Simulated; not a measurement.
# AlRh: restoring forces

AlRh is deformed so: atom 2 (Rh) moved by (0.030, 0.000, 0.000) Å. What stress and forces result, by LAPW, PAW and all-electron datasets made for the crystal?

Program: an electronic-structure code. Level of theory: DFT r²SCAN, scalar-relativistic. These are calculated values, not measurements.

## Step 1: The system as given

The structure is cubic, space group Pm-3m (No. 221). Conventional cell: a = 2.977 Å, b = 2.977 Å, c = 2.977 Å, α = 90.00°, β = 90.00°, γ = 90.00°. Around Al (site symmetry m-3m) lie 8 Rh at 2.58 Å. Rh (site symmetry m-3m) has 8 Al at 2.58 Å as nearest neighbours.

Structure file:

```cif
data_structure
_symmetry_space_group_name_H-M 'Pm-3m'
_symmetry_Int_Tables_number 221
_cell_length_a 2.9773
_cell_length_b 2.9773
_cell_length_c 2.9773
_cell_angle_alpha 90.000
_cell_angle_beta 90.000
_cell_angle_gamma 90.000
_cell_volume 26.39
loop_
_atom_site_label
_atom_site_type_symbol
_atom_site_symmetry_multiplicity
_atom_site_Wyckoff_symbol
_atom_site_fract_x
_atom_site_fract_y
_atom_site_fract_z
_atom_site_occupancy
Al1 Al 1 a 0.00000 0.00000 0.00000 1
Rh1 Rh 1 b 0.50000 0.50000 0.50000 1
```

The file gives the conventional cell by its symmetry; the runs use the cell typed in the input.

Atoms are numbered in the order of the input: Al1, Rh2.

## Step 2: After the deformation

Space group Pm-3m before, P4mm after.

## Step 3: LAPW, all electrons

Input file input.yaml:

```yaml
crystal:
  lattice:
    - [2.97732247, 0.0, 0.0]
    - [0.0, 2.97732247, 0.0]
    - [0.0, 0.0, 2.97732247]
  atoms:
    - { symbol: Al, position: [0.0, 0.0, 0.0] }
    - { symbol: Rh, position: [0.5100761675, 0.5, 0.5] }
kpoints:
  mp_grid: { grid: [11, 11, 11] }
scf:
  occupations: { method: fermi_dirac, width: 0.03 }
hamiltonian:
  xc: r2scan
  pseudopotentials: { kind: all_electron, lapw: { basis_error: 0.0005 } }
output:
  forces: true
  stress: true
  eigenvalues: true
```

## Step 4: Frozen-core PAW

Changes to input.yaml since step 3:

```diff
@@ -14,3 +14,3 @@
   xc: r2scan
-  pseudopotentials: { kind: all_electron, lapw: { basis_error: 0.0005 } }
+  pseudopotentials: { kind: paw }
 output:
@@ -19 +19,2 @@
   eigenvalues: true
+  efg: { contact_densities: true }
```

## Step 5: Datasets made for this crystal

Changes to input.yaml since step 4:

```diff
@@ -14,3 +14,3 @@
   xc: r2scan
-  pseudopotentials: { kind: paw }
+  pseudopotentials: { kind: all_electron, datasets: crystal }
 output:
```

(Steps that only read results are left out.)

Before running it: what results should come out? Wanted: pressure; largest shear or deviatoric stress; force on Rh2 along the move.

**Answer**, as computed:

```
                                 quantity                                           value
                                 pressure  LAPW 0.41, PAW 0.23, crystal datasets 0.37 GPa
largest shear or deviatoric stress (LAPW)                                        0.03 GPa
              force on Rh2 along the move                                     -0.199 eV/Å
```

What this shows: Rh2 feels a force against its move, a stiffness of 6.62 eV/Å² with all periodic images moving together. No run of the undeformed cell stands beside it, so the pressure holds what the given cell had before the change. PAW: stress within 0.18 GPa of LAPW, forces within 1 meV/Å. Crystal datasets: stress within 0.04 GPa of LAPW, forces within 1 meV/Å.

Cost: 3 timed runs behind this (inputs of 2 atoms) took 10 to 37 s of wall time each, on one thread (processor not recorded). The program was a development build.
